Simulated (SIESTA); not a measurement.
# TaAu in SIESTA: convergence with vacuum

Input of the first run (vacuum 6); the others differ in this setting and in those tied to it:

The input TaAu.fdf:

```
SystemName                      TaAu
SystemLabel                     TaAu
NumberOfSpecies                 2
NumberOfAtoms                   6
%block ChemicalSpeciesLabel
  1  73 Ta
  2  79 Au
%endblock ChemicalSpeciesLabel

LatticeConstant                 1.0 Ang
%block LatticeVectors
     2.9136429400     0.0000000000     0.0000000000
     0.0000000000     2.9136429400     0.0000000000
     0.0000000000     0.0000000000    16.2466000000
%endblock LatticeVectors
AtomicCoordinatesFormat         Fractional
%block AtomicCoordinatesAndAtomicSpecies
     0.5000000000     0.5000000000     0.1846540199  1  Ta
     0.0000000000     0.0000000000     0.3107929191  2  Au
     0.5000000000     0.5000000000     0.4369318183  1  Ta
     0.0000000000     0.0000000000     0.5630707176  2  Au
     0.5000000000     0.5000000000     0.6892096168  1  Ta
     0.0000000000     0.0000000000     0.8153485160  2  Au
%endblock AtomicCoordinatesAndAtomicSpecies

%block kgrid.MonkhorstPack
    7   0   0  0.0
    0   7   0  0.0
    0   0   1  0.0
%endblock kgrid.MonkhorstPack
XC.Functional                   GGA
XC.Authors                      PBE
PAO.BasisSize                   DZP
PAO.EnergyShift                 0.003 Ry
Mesh.Cutoff                     800 Ry
OccupationFunction              FD
ElectronicTemperature           0.05 eV
Slab.DipoleCorrection           vacuum
MaxSCFIterations                120
SCF.MustConverge                false
SCF.Mixer.Method                Pulay
SCF.Mixer.Weight                0.25
SCF.Mixer.History               8
SCF.DM.Tolerance                5.0e-05
SCF.H.Tolerance                 1.0e-03 eV
WriteForces                     true
Charge.Mulliken                 end
%block PAO.Basis
  Ta 5
  n=5 0 2
    3.138 0.000
  n=6 0 2
    7.733 0.000
  n=5 1 2
    3.782 0.000
  n=6 1 1
    7.733
  n=5 2 2
    7.181 0.000
  Au 5
  n=5 0 2
    2.662 0.000
  n=6 0 2
    7.025 0.000
  n=5 1 2
    3.170 0.000
  n=6 1 1
    7.025
  n=5 2 2
    5.458 0.000
%endblock PAO.Basis
```

Potentials or basis: PseudoDojo 0.4 standard (PBE files), DZP (energy shift 0.003 Ry; two zetas on semicore shells).

Command:

```console
$ siesta TaAu.fdf > TaAu.out 2>&1
```

Hardware: 1 thread of Intel(R) Xeon(R) 6975P-C (Granite Rapids), on a shared host.

```
vacuum  energy less the tightest run, at zero smearing (meV/atom)  largest force (eV/Å)  SCF cycles  CPU time (s)  peak memory (GiB)
     6                                                      -1.94                 0.320          18           130               0.64
     8                                                      -0.01                 0.323          21           140               0.64
    10                                                       0.00                 0.322          20           140               0.66
    12                                                       0.00                 0.323          19           130               0.66
    15                                                      -0.01                 0.323          19           130               0.67
    20                                                       0.00                 0.322          19           130               0.72
```

Against the tightest run, the energy stays within 1 meV/atom from 8 on; the largest force stays within 0.005 eV/Å from 6 on. The tightest run that finished is the yardstick and may itself not be fully converged.

Caveat, for the tightest run too: the basis of atomic orbitals isn't converged, which shifts pressures, moduli and gaps. Spin-orbit coupling is left out, which matters for the levels of Au, Ta.
